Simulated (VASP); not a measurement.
BW under changes of volume

One of the cells (10.283 Å³/atom); the others are scaled copies at fixed shape and fractional positions:

```
W B
1.0
     1.57867   -4.22019    0.00000
     1.57867    4.22019    0.00000
     0.00000    0.00000    3.08709
W B
2 2
Direct
  0.14484 0.85516 0.25000
  0.85516 0.14484 0.75000
  0.43855 0.56145 0.25000
  0.56145 0.43855 0.75000
```

The cell comes from a database or a generator and needn't be the stable form of this composition.

| Quantity | Value |
| --- | --- |
| Program | VASP 6.6.1 |
| Functional | PBEsol |
| Potentials or basis | VASP PAW PBE potentials, release 64 (W_sv, B) |
| Cutoff | 520 eV |
| k mesh | 8 × 8 × 8 |
| Occupations | fermi-dirac, width 0.05 eV |
| Spin | no spin polarisation |

```tsv
volume (Å³/atom)	energy over the lowest point (meV/atom)	pressure (GPa)	largest force (eV/Å)
9.872	20.08	16.1	0.129
10.078	4.88	7.6	0.063
10.283	0.00	0.0	0.004
10.489	4.43	-6.9	0.057
10.695	?	?	?
```

What does the run at 10.695 Å³/atom give?

Energy over the lowest point 17.26 meV/atom; pressure -13.1 GPa; largest force 0.111 eV/Å.

Worked out: A Birch-Murnaghan fit of order 2 (a polynomial in V^(-2/3)) to the other rows has its minimum at 10.28 Å³/atom with B0 = V·E''(V) = 362 GPa at fixed shape and positions, which overstates the stiffness. It gives 17.31 meV/atom at 10.695 Å³/atom, against the run's 17.26, and -dE/dV = -13.1 GPa, against -13.1.

Energies are extrapolated to zero smearing.

Caveats: the PAW data sets were made with another functional, which shifts forces and pressure a little.

Run times: 5 timed runs behind this (PBEsol equation of state; inputs of 4 atoms) took 17 to 19 s of wall time each (median 18 s), on 2 MPI ranks of Intel Xeon 6975P-C (Granite Rapids). Launch command: `mpirun -np 2 vasp_std > vasp.out`. The hosts were shared with other jobs.
